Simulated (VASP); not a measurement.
# YN (Fm-3m) in VASP: settings compared

The runs below take YN through single point, relaxation of cell and atoms, with PBE+TS, PW91+D3(BJ), PBE.

Everything below comes from runs of VASP 6.6.1. Logs are shortened: lines on timing, memory, paths and dates and some standing lists are left out, and cuts for length are marked.

### 1 The structure

Symmetry: Fm-3m, No. 225, cubic system. Conventional cell: a = 4.877 Å, b = 4.877 Å, c = 4.877 Å, α = 90.00°, β = 90.00°, γ = 90.00°. Y (site symmetry m-3m) has 6 N at 2.44 Å as nearest neighbours. N (site symmetry m-3m) is surrounded by 6 Y at 2.44 Å.

### 2 Single point, PBE+TS

run.py

```python
from ase.calculators.vasp import Vasp
from ase.dft.bandgap import bandgap
from ase.io import read

atoms = read('YN.cif', primitive_cell=True, subtrans_included=False)
calc = Vasp(
    directory='calc',
    xc='pbe',
    pp='PBE',
    setups='recommended',
    prec='Accurate',
    encut=520,
    ediff=1e-06,
    ismear=-5,
    sigma=0.05,
    lreal=False,
    lasph=True,
    nelm=80,
    algo='Normal',
    isif=2,
    lwave=False,
    lcharg=False,
    ivdw=2,
    kpts=[9, 9, 9],
    gamma=True,
)
atoms.calc = calc

print('energy (eV):', atoms.get_potential_energy())
print('free energy (eV):', atoms.get_potential_energy(force_consistent=True))
print('forces (eV/A):')
print(atoms.get_forces())
print('stress (eV/A^3, Voigt):', atoms.get_stress())
print('Fermi level (eV):', calc.get_fermi_level())
gap, top, bottom = bandgap(calc)
print('band gap (eV):', gap, 'from (spin, k, band)', top, 'to', bottom)
```

YN.cif

```cif
data_YN
_cell_length_a 4.87700000
_cell_length_b 4.87700000
_cell_length_c 4.87700000
_cell_angle_alpha 90.00000000
_cell_angle_beta 90.00000000
_cell_angle_gamma 90.00000000
_space_group_name_H-M_alt 'Fm-3m'
_space_group_name_Hall '-F 4 2 3'
_space_group_IT_number 225
loop_
_space_group_symop_operation_xyz
'x,y,z'
'-x,-y,-z'
'-y,x,z'
'y,-x,-z'
'-x,-y,z'
'x,y,-z'
'y,-x,z'
'-y,x,-z'
'x,-y,-z'
'-x,y,z'
'-y,-x,-z'
'y,x,z'
'-x,y,-z'
'x,-y,z'
'y,x,-z'
'-y,-x,z'
'z,x,y'
'-z,-x,-y'
'z,-y,x'
'-z,y,-x'
'z,-x,-y'
'-z,x,y'
'z,y,-x'
'-z,-y,x'
'-z,x,-y'
'z,-x,y'
'-z,-y,-x'
'z,y,x'
'-z,-x,y'
'z,x,-y'
'-z,y,x'
'z,-y,-x'
'y,z,x'
'-y,-z,-x'
'x,z,-y'
'-x,-z,y'
'-y,z,-x'
'y,-z,x'
'-x,z,y'
'x,-z,-y'
'-y,-z,x'
'y,z,-x'
'-x,-z,-y'
'x,z,y'
'y,-z,-x'
'-y,z,x'
'x,-z,y'
'-x,z,-y'
'x,y+1/2,z+1/2'
'-x,-y+1/2,-z+1/2'
'-y,x+1/2,z+1/2'
'y,-x+1/2,-z+1/2'
[... 63 lines left out ...]
'-z+1/2,y,-x+1/2'
'z+1/2,-x,-y+1/2'
'-z+1/2,x,y+1/2'
'z+1/2,y,-x+1/2'
'-z+1/2,-y,x+1/2'
'-z+1/2,x,-y+1/2'
'z+1/2,-x,y+1/2'
'-z+1/2,-y,-x+1/2'
'z+1/2,y,x+1/2'
'-z+1/2,-x,y+1/2'
'z+1/2,x,-y+1/2'
'-z+1/2,y,x+1/2'
'z+1/2,-y,-x+1/2'
'y+1/2,z,x+1/2'
'-y+1/2,-z,-x+1/2'
'x+1/2,z,-y+1/2'
'-x+1/2,-z,y+1/2'
'-y+1/2,z,-x+1/2'
'y+1/2,-z,x+1/2'
'-x+1/2,z,y+1/2'
'x+1/2,-z,-y+1/2'
'-y+1/2,-z,x+1/2'
'y+1/2,z,-x+1/2'
'-x+1/2,-z,-y+1/2'
'x+1/2,z,y+1/2'
'y+1/2,-z,-x+1/2'
'-y+1/2,z,x+1/2'
'x+1/2,-z,y+1/2'
'-x+1/2,z,-y+1/2'
'x+1/2,y+1/2,z'
'-x+1/2,-y+1/2,-z'
'-y+1/2,x+1/2,z'
'y+1/2,-x+1/2,-z'
'-x+1/2,-y+1/2,z'
'x+1/2,y+1/2,-z'
'y+1/2,-x+1/2,z'
'-y+1/2,x+1/2,-z'
'x+1/2,-y+1/2,-z'
'-x+1/2,y+1/2,z'
'-y+1/2,-x+1/2,-z'
'y+1/2,x+1/2,z'
'-x+1/2,y+1/2,-z'
'x+1/2,-y+1/2,z'
'y+1/2,x+1/2,-z'
'-y+1/2,-x+1/2,z'
'z+1/2,x+1/2,y'
'-z+1/2,-x+1/2,-y'
'z+1/2,-y+1/2,x'
'-z+1/2,y+1/2,-x'
'z+1/2,-x+1/2,-y'
'-z+1/2,x+1/2,y'
'z+1/2,y+1/2,-x'
'-z+1/2,-y+1/2,x'
'-z+1/2,x+1/2,-y'
'z+1/2,-x+1/2,y'
'-z+1/2,-y+1/2,-x'
'z+1/2,y+1/2,x'
'-z+1/2,-x+1/2,y'
'z+1/2,x+1/2,-y'
'-z+1/2,y+1/2,x'
'z+1/2,-y+1/2,-x'
'y+1/2,z+1/2,x'
'-y+1/2,-z+1/2,-x'
'x+1/2,z+1/2,-y'
'-x+1/2,-z+1/2,y'
'-y+1/2,z+1/2,-x'
'y+1/2,-z+1/2,x'
'-x+1/2,z+1/2,y'
'x+1/2,-z+1/2,-y'
'-y+1/2,-z+1/2,x'
'y+1/2,z+1/2,-x'
'-x+1/2,-z+1/2,-y'
'x+1/2,z+1/2,y'
'y+1/2,-z+1/2,-x'
'-y+1/2,z+1/2,x'
'x+1/2,-z+1/2,y'
'-x+1/2,z+1/2,-y'
loop_
_atom_site_label
_atom_site_type_symbol
_atom_site_symmetry_multiplicity
_atom_site_Wyckoff_symbol
_atom_site_fract_x
_atom_site_fract_y
_atom_site_fract_z
_atom_site_occupancy
Y1 Y 4 a 0.0000000000 0.0000000000 0.0000000000 1
N1 N 4 b 0.5000000000 0.0000000000 0.0000000000 1
```

Potentials or basis: VASP PAW PBE potentials, release 64 (Y_sv, N).

Launch:

```bash
> python run.py
```

The program printed:

```text
energy (eV): -19.24313975
free energy (eV): -19.24313975
forces (eV/A):
[[-0. -0. -0.]
 [ 0.  0.  0.]]
stress (eV/A^3, Voigt): [0.02650117 0.02650117 0.02650117 0.         0.         0.        ]
Fermi level (eV): 4.2887078
band gap (eV): 0.2355999999999998 from (spin, k, band) (0, np.int64(0), np.int64(7)) to (0, np.int64(23), np.int64(8))
```

OUTCAR:

```text
ENCUT = 520.000000
   EDIFF = 1.00e-06
   GGA = PE
   PREC = Accurate
   ISIF = 2
   ISMEAR = -5
   NELM = 80
   IVDW = 2
   LASPH = .TRUE.
   LREAL = .FALSE.
  IVDW =   2

 ion  position               nearest neighbor table
   1  0.000  0.000  0.000-   2 2.44   2 2.44   2 2.44   2 2.44   2 2.44   2 2.44
   2  0.500  0.500  0.500-   1 2.44   1 2.44   1 2.44   1 2.44   1 2.44   1 2.44

  LATTYP: Found a face centered cubic cell.
 ALAT       =     4.8770000000

  Lattice vectors:

 A1 = (   0.0000000000,   2.4385000000,   2.4385000000)
 A2 = (   2.4385000000,   0.0000000000,   2.4385000000)
 A3 = (   2.4385000000,   2.4385000000,   0.0000000000)

Analysis of symmetry for initial positions (statically):
=====================================================================
 Subroutine PRICEL returns:
 Original cell was already a primitive cell.

 Routine SETGRP: Setting up the symmetry group for a
 face centered cubic supercell.

 Subroutine GETGRP returns: Found 48 space group operations
 (whereof 48 operations were pure point group operations)
 out of a pool of 48 trial point group operations.

The static configuration has the point symmetry O_h .

Analysis of symmetry for dynamics (positions and initial velocities):
=====================================================================
 Subroutine PRICEL returns:
 Original cell was already a primitive cell.

 Routine SETGRP: Setting up the symmetry group for a
 face centered cubic supercell.

 Subroutine GETGRP returns: Found 48 space group operations
 (whereof 48 operations were pure point group operations)
 out of a pool of 48 trial point group operations.

The dynamic configuration has the point symmetry O_h .

 Subroutine INISYM returns: Found 48 space group operations
 (whereof 48 operations are pure point group operations),
 and found     1 'primitive' translations

----------------------------------------------------------------------------------------

                                     Primitive cell

  volume of cell :      29.0000

  direct lattice vectors                    reciprocal lattice vectors
     0.000000000  2.438500000  2.438500000    -0.205044084  0.205044084  0.205044084
     2.438500000  0.000000000  2.438500000     0.205044084 -0.205044084  0.205044084
     2.438500000  2.438500000  0.000000000     0.205044084  0.205044084 -0.205044084

  length of vectors
     3.448559772  3.448559772  3.448559772     0.355146772  0.355146772  0.355146772

  position of ions in fractional coordinates (direct lattice)
     0.000000000  0.000000000  0.000000000
     0.500000000  0.500000000  0.500000000

[... 107 lines left out ...]
     AMIX     =   0.40;   BMIX     =  1.00
     AMIX_MAG =   1.60;   BMIX_MAG =  1.00
  volume/ion in A,a.u.               =      14.50        97.85
  Fermi-wavevector in a.u.,A,eV,Ry     =   1.342710  2.537353 24.529520  1.802869
  Thomas-Fermi vector in A             =   2.470842
   LORBIT       =      0    0 simple, 1 ext, 2 COOP (PROOUT), +10 PAW based schemes
   GGA     = PE    functional components
   LHFCALC =     F    Hartree Fock is set to
   AEXX    =    0.0000 exact exchange contribution
   IVDW    =     2    specifies the selected vdW correction
   LEPSILON=     F    determine dielectric tensor
   LRPA    =     F    only Hartree local field effects (RPA)
 non-spin polarized calculation
 Fermi weights with tetrahedron method with Bloechl corrections
  energy-cutoff  :      520.00
  volume of cell :       29.00
 maximum number of plane-waves:       797
 NGX is ok and might be reduce to    28
   NGX = 13   NGY = 13   NGZ = 13

 number of electron      16.0000002 magnetization

 Free energy of the ion-electron system (eV)
  ---------------------------------------------------
  ext. energy  EPLUGINS =         0.00000000
  ---------------------------------------------------
  free energy    TOTEN  =       -18.22375250 eV

  energy without entropy =      -18.22375250  energy(sigma->0) =      -18.22375250

 E-fermi :   4.2887     XC(G=0): -11.2816

 val. band max:        4.1981987301   @ k =   0.0000   0.0000   0.0000
 cond. band min:       4.4338430235   @ k =   0.4444   0.4444   0.0000
 fundamental gap:      0.2356442934
 Fermi energy:         4.2887078007

 k-point     1 :       0.0000    0.0000    0.0000
  band No.  band energies     occupation
      1     -36.6023      2.00000
      2     -16.2393      2.00000
      3     -16.2393      2.00000
      4     -16.2393      2.00000
      5      -8.7346      2.00000
      6       4.1982      2.00000
      7       4.1982      2.00000
      8       4.1982      2.00000
      9       7.3498      0.00000
     10       7.3498      0.00000
     11       7.3498      0.00000
     12       8.4182      0.00000
[... 496 lines left out ...]
 k-point    35 :      -0.3333    0.4444    0.2222
  band No.  band energies     occupation
      1     -36.4422      2.00000
      2     -16.9391      2.00000
      3     -16.7869      2.00000
      4     -16.6029      2.00000
      5      -7.7655      2.00000
      6       1.9302      2.00000
      7       2.5972      2.00000
      8       2.6996      2.00000
      9       7.7031      0.00000
     10       8.8656      0.00000
     11      11.6070      0.00000
     12      12.0158      0.00000

------------------------ aborting loop because EDIFF is reached ----------------------------------------

  Hirshfeld charges:
            ion         q(e)
   ------------------------------
      1     Y        0.48196490
      2     N       -0.48196490

  Tkatchenko/Scheffler method for vdW energy calculation

  Number of pair interactions contributing to vdW energy:   54188

  Edisp (eV):   -1.01939

  FORCE on cell =-STRESS in cart. coord.  units (eV):
  Direction    XX          YY          ZZ          XY          YZ          ZX
  --------------------------------------------------------------------------------------
  -------------------------------------------------------------------------------------
  Total      -0.76853    -0.76853    -0.76853     0.00000     0.00000    -0.00000
  in kB     -42.45956   -42.45956   -42.45956     0.00000     0.00000    -0.00000
  external pressure =      -42.46 kB  Pullay stress =        0.00 kB

 VOLUME and BASIS-vectors are now :
 -----------------------------------------------------------------------------
  energy-cutoff  :      520.00
  volume of cell :       29.00
      direct lattice vectors                 reciprocal lattice vectors
     0.000000000  2.438500000  2.438500000    -0.205044084  0.205044084  0.205044084
     2.438500000  0.000000000  2.438500000     0.205044084 -0.205044084  0.205044084
     2.438500000  2.438500000  0.000000000     0.205044084  0.205044084 -0.205044084

 POSITION                                       TOTAL-FORCE (eV/Angst)
 -----------------------------------------------------------------------------------
      0.00000      0.00000      0.00000        -0.000000     -0.000000     -0.000000
      2.43850      2.43850      2.43850         0.000000      0.000000      0.000000
 -----------------------------------------------------------------------------------
    total drift:                                0.000000      0.000000      0.000000

  FREE ENERGIE OF THE ION-ELECTRON SYSTEM (eV)
  ---------------------------------------------------
  free  energy   TOTEN  =       -19.2431397456 eV

  energy  without entropy=      -19.2431397456  energy(sigma->0) =      -19.24313975
```

INCAR:

```text
ENCUT = 520.000000
SIGMA = 0.050000
EDIFF = 1.00e-06
ALGO = Normal
GGA = PE
PREC = Accurate
ISIF = 2
ISMEAR = -5
NELM = 80
IVDW = 2
LASPH = .TRUE.
LCHARG = .FALSE.
LWAVE = .FALSE.
LREAL = .FALSE.
```

Run time: 13 s. Hardware: 1 thread of Intel Xeon 6975P-C (Granite Rapids), shared host; peak memory 0.18 GiB.

What came out:

| Property | Result |
| --- | --- |
| Free energy | -19.2431 eV |
| Pressure | -4.2 GPa |
| Band gap on the k mesh | 0.24 eV, indirect (least direct gap 0.64 eV) |
| Hirshfeld charges | Y +0.48; N -0.48 e |
| Dispersion energy per atom | -0.510 eV |

Caveat: an odd mesh through Γ misses points on the zone boundary, where band edges often lie.

(Continued in part 2 of 2.)
